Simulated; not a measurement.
The system is TiAu.

```
CELL_PARAMETERS angstrom
3.25400 0.00000 0.00000
0.00000 3.25400 0.00000
0.00000 0.00000 3.25400
ATOMIC_POSITIONS crystal
Au 0.00425 0.98622 0.00739
Ti 0.50773 0.50290 0.50176
```

The cell isn't the ideal one: atoms moved at random, drawn with an rms of 0.05 Å.

Below is the output of the program for this cell. Logs are shortened: lines on timing, memory, paths and dates and some standing lists are left out, and cuts for length are marked.

```text
Warning: RAYON_NUM_THREADS=1 ignored (pool sized by the plan → 1); use --threads N
Au: projections on atomic orbitals take those of the free atom 1s2 2s2 2p6 3s2 3p6 3d10 4s2 4p6 4d10 4f14 5s2 5p6 5d10 6s1, of charge +0.00 (hamiltonian.pseudopotentials.projection_atoms)
Ti: projections on atomic orbitals take those of the free atom 1s2 2s2 2p6 3s2 3p6 3d2 4s2, of charge +0.00 (hamiltonian.pseudopotentials.projection_atoms)
LAPW: plane waves up to 8.157 Å⁻¹, error target 1.0e-3 eV per atom; small_component_spin mean_spin; Ti in spheres of 1.341 Å, 12 of its electrons in bands, Dirac shells []; Au in spheres of 1.429 Å, 43 of its electrons in bands, Dirac shells [] (how accurate: hamiltonian.pseudopotentials.lapw.basis_error, Limitations)
Engine: dft, x86_64-unknown-linux-gnu
Pseudopotentials: kind: all_electron
Pseudopotential: Au, LAPW, valence charge 43, lapw/all_electron/scalar/gaussian/Au, Koelling and Harmon's equation, gaussian nucleus
Pseudopotential: Ti, LAPW, valence charge 12, lapw/all_electron/scalar/gaussian/Ti, Koelling and Harmon's equation, gaussian nucleus
Functional definition: PBE
  parameter kappa = 0.804
  parameter beta = 0.06672455060314922
  exchange = pbe_x(kappa = kappa, mu = beta*pi^2/3)
  correlation = pbe_c(beta = beta)
Crystal: 2 atoms, lattice volume = 34.455 Å³
Basis set: ecut = 253.5222927528112 eV, 305 PW (Γ), exchange–correlation at level 2
Bands: 33, of which v1, the nominal top of the filled ones, is band 28 counted from 1 (27 counted from 0)
Symmetry: 1 space group operations
Space group: P1 (ITA 1), of the structure as read, at distance tolerance 3.3e-5 Å
k-points: 260 of 512 (time reversal used)
Non-local potential: Au, projectors of the file, none
Non-local potential: Ti, projectors of the file, none
[... 16 lines left out ...]
SCF iter  10: F=-540458.859311 eV  HF=-540458.859311 eV  |F-HF|=4.31e-8  |Δ(HF+E_count)|=   1.45e-7  Δρ=1.36e-5  dr2=8.84e-8  ethr=8.55e-10  ⟨swp⟩=2.0  Hψ=25768  notcnv=0
SCF 1 converged in 10 iterations: F = -540458.859311 eV  dr2 = 8.84e-8
SCF converged after 10 iterations
Free energy (F): -540458.859311 eV
Harris-Foulkes:  -540458.859311 eV  (|F-HF|=4.31e-8)
Internal energy: -540458.825854 eV  (E = F + TS)
E sigma→0 (E₀):  -540458.842583 eV
Entropy (-TS):   -0.033457 eV (-16.728 meV/atom)
Fermi energy:    19.848277 eV
--- Per-component energies (eV) ---
  E_band       = -4193.783837
  E_kinetic    = 612981.328703
  E_xc         = -11062.332835
  E_electrostatic = -1142377.821722  (all electrons and nuclei)
  E_smearing   = -0.033457  (= −TS)
  E_closure    = 0.000000  (closes the sum)
  E_atoms      = -540448.284331  (free atoms, spherical and without spin; not in F)
  Σ components = -540458.859311   (vs F -540458.859311, Δ=0.00e0)
  Basis errors (estimates in eV, not in F): energy 2.2e-4 per atom: plane waves 1.8e-4 (9.7e-5 summed), levels above the bands 3.1e-56, relativity 3.3e-8, radial functions 3.4e-5, core shells 2.3e-7; eigenvalues (radial functions only) 1.2e-6; not estimated: angular momenta, meshes, grids; target (lapw.basis_error) 1.0e-3; muffin-tin radii Ti 1.341 Å, Au 1.429 Å
--- Forces (eV/Å), atoms counted from 1 ---
  atom   1  Au     0.03184290     0.14869956    -0.05154179
  atom   2  Ti    -0.03184120    -0.14868979     0.05153908
  max |Σ_I F_I| component: 9.77e-6 eV/Å
--- Stress (GPa, compression-positive) ---
        1.353948       0.033204      -0.011466
        0.033204       1.317329      -0.053764
       -0.011466      -0.053764       1.350854
  P = ⅓ Tr σ = 1.3407 GPa (13.407 kbar)
--- Band table (eV; the first three rows and the last of 260) ---
  k-point 0: bands = ["-303.7585", "-303.7578", "-303.7577", "-303.7273", "-303.7260", "-86.4201", "-59.5156", "-59.4937", "-59.4934", "-59.4932", "-59.4762", "-59.4761", "-59.4753", "-37.8104", "-37.8098", "-37.8081", "-37.6347", "-13.8223", "-13.8218", "-13.8173", "11.1587", "13.5871", "13.5946", "15.4552", "15.4640", "15.4642", "20.0810", "20.0949", "21.7600", "21.7605", "21.7667", "26.5422", "26.5440"]
  k-point 1: bands = ["-303.7585", "-303.7578", "-303.7577", "-303.7273", "-303.7260", "-86.4200", "-59.5156", "-59.4937", "-59.4934", "-59.4932", "-59.4762", "-59.4762", "-59.4753", "-37.8228", "-37.8097", "-37.8076", "-37.6245", "-13.8410", "-13.8212", "-13.8165", "11.4291", "13.6693", "13.7470", "15.3968", "15.4040", "15.5018", "19.9412", "20.1174", "21.4060", "21.4104", "21.6894", "25.2802", "27.2587"]
  k-point 2: bands = ["-303.7585", "-303.7578", "-303.7577", "-303.7273", "-303.7260", "-86.4198", "-59.5156", "-59.4937", "-59.4934", "-59.4932", "-59.4762", "-59.4762", "-59.4753", "-37.8488", "-37.8089", "-37.8068", "-37.6037", "-13.8871", "-13.8188", "-13.8141", "12.1592", "13.8690", "14.2062", "15.2574", "15.2622", "15.5979", "19.5864", "19.9144", "20.7543", "20.7689", "21.5128", "23.3156", "28.9529"]
  k-point 259: bands = ["-303.7585", "-303.7578", "-303.7577", "-303.7273", "-303.7260", "-86.4185", "-59.5156", "-59.4937", "-59.4934", "-59.4932", "-59.4763", "-59.4762", "-59.4754", "-37.8317", "-37.8313", "-37.8292", "-37.6052", "-13.9233", "-13.9227", "-13.9183", "14.1252", "14.1259", "14.1260", "16.5196", "16.5217", "17.9268", "17.9346", "17.9352", "22.0091", "22.0125", "22.1823", "27.1828", "27.2113"]
--- Löwdin populations: 2 sites ---
  site symbol       q [e]
     0     Au     78.7359
     1     Ti     21.8579
  spilling = 0.004022 (of n_electrons = 101.000000)
```

Question: Write the input and the command behind it.

Answer: Single point with PBE, no spin polarisation. The files as run (others can give the same):

input.yaml
```yaml
crystal:
  lattice:
    - [3.254, 0.0, 0.0]
    - [0.0, 3.254, 0.0]
    - [0.0, 0.0, 3.254]
  atoms:
    - { symbol: Au, position: [0.004254, -0.013781, 0.007394] }
    - { symbol: Ti, position: [0.50773, 0.502898, 0.501756] }
kpoints:
  mp_grid: { grid: [8, 8, 8] }
scf:
  occupations: { method: fermi_dirac, width: 0.05 }
hamiltonian:
  xc: pbe
  pseudopotentials: { kind: all_electron, lapw: { basis_error: 0.001 } }
output:
  forces: true
  stress: true
  eigenvalues: true
  populations: true
```

Potentials or basis: all-electron LAPW, scalar-relativistic.
The run is started by
```sh
$ dft run input.yaml --threads 1 --pin off --max-ram 3072MiB --backend cpu --events-out ev --progress --plain --runs-dir out
```

Timing: the PBE single point behind this (2 atoms in its input) took 3.7 min of wall time on one thread of Intel Xeon at 2.5 GHz (Skylake/Cascade Lake), with a peak memory of 0.79 GiB. The host was shared, so the time is rough. The program was a development build.
